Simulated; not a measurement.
# TiTeSe: pressure and energy above lowest point against volume scale

Results calculated with an electronic-structure code, not measured. Free energy against uniform scaling of the volume at fixed shape and fractions; periodic cell, basis, potentials, k mesh and filling as listed.

The cell before it is scaled or strained (space group P3m1, No. 156):
```
TiTeSe
1.0
      3.6851     0.0000     0.0000
     -1.8426     3.1914     0.0000
      0.0000     0.0000     6.6348
Ti Te Se
1 1 1
Direct
  0.00000 0.00000 0.97872
  0.66667 0.33333 0.25167
  0.33333 0.66667 0.76962
```

Settings of every row: functional r2SCAN; dispersion none; potentials PAW; wave cutoff 600 eV; density cutoff 2400 eV; k mesh 5x5x3; k shift 0x0x0; occupations fermi dirac; smearing width 0.1 eV; spin none.

Limits: a layered crystal: even scaling strains the bonds within the layers, so this curve is stiffer than the crystal under pressure; coarse k mesh, up to 40 meV an atom off; no spin-orbit coupling, which can matter with elements this heavy; the cell comes from a prototype or a list of computed structures and needn't be the stable phase.

```csv
row,volume scale,V (Å³/atom),pressure (GPa),energy above lowest point (meV/atom)
1,0.9,23.409,9.11,67.1
2,0.925,24.059,6.36,35.8
3,0.95,24.709,3.94,15
4,0.975,25.36,1.81,3.5
5,1,26.01,-0.06,0
6,1.025,26.66,-1.71,3.7
7,1.05,27.31,-3.16,13.6
8,1.075,27.961,?,?
9,1.1,28.611,-5.55,49.4
```

Question: what pressure and energy above lowest point should row 8 give?

Worked fit of pressure. Take u = (V_r/V)^(2/3) − 1 with V_r = 25.685 Å³ an atom, which is twice the finite (Eulerian) strain; such expansions in the strain, on which the Birch-Murnaghan equation of state is built, carry the rest volume and the bulk modulus. The shown rows have u = 0.06381, 0.04456, 0.02616, 0.00853, -0.00835, -0.02453, -0.04007, -0.0694. Least squares give pressure = 0.844 + 110.92 × u + 281.7 × u² + 160 × u³ GPa; a parabola predicts inner rows, each left out in turn, worse (root mean square 0.012 against 0.002 GPa). All shown rows lie on it to the printed digit. The pressure vanishes at u = -0.0078, or V = 25.99 Å³ an atom, and there the bulk modulus at fixed shape and fractions is B = −V dP/dV = (2/3)(1 + u) dP/du = 70.5 GPa. Letting shape and atoms relax would as a rule lower it, by much in layered, chain or molecular crystals. The withheld row has u = -0.05503, so the fit gives 0.844 + 110.92 × (-0.05503) + 281.7 × (-0.05503)² + 160 × (-0.05503)³ = -4.43 GPa.

The calculation gave -4.43 GPa. The fit meets it to the printed digit.

Worked fit of energy above lowest point. Take u = (V_r/V)^(2/3) − 1 with V_r = 25.685 Å³ an atom, which is twice the finite (Eulerian) strain; such expansions in the strain, on which the Birch-Murnaghan equation of state is built, carry the rest volume and the bulk modulus. The shown rows have u = 0.06381, 0.04456, 0.02616, 0.00853, -0.00835, -0.02453, -0.04007, -0.0694. Least squares give energy above lowest point = 0.79 + 201.8 × u + 13063 × u² + 909 × u³ meV/atom; a parabola predicts inner rows, each left out in turn, worse (root mean square 0.073 against 0.033 meV/atom). All shown rows lie on it to the printed digit. Its lowest point lies at u = -0.0077, or V = 25.99 Å³ an atom, and the curvature there gives the bulk modulus at fixed shape and fractions, B = (4/9)(1 + u)² E″(u)/V = 70.4 GPa. Letting shape and atoms relax would as a rule lower it, by much in layered, chain or molecular crystals. The withheld row has u = -0.05503, so the fit gives 0.79 + 201.8 × (-0.05503) + 13063 × (-0.05503)² + 909 × (-0.05503)³ = 29.1 meV/atom.

The calculation gave 29.1 meV/atom. The fit meets it to the printed digit.

Run times: 9 timed runs behind this (inputs of 3 atoms) needed 4 to 6.1 s of wall time each (median 4.4 s), on one thread of Intel Xeon 6975P-C (Granite Rapids). The hosts were shared, so the times are rough. The program was a development build.
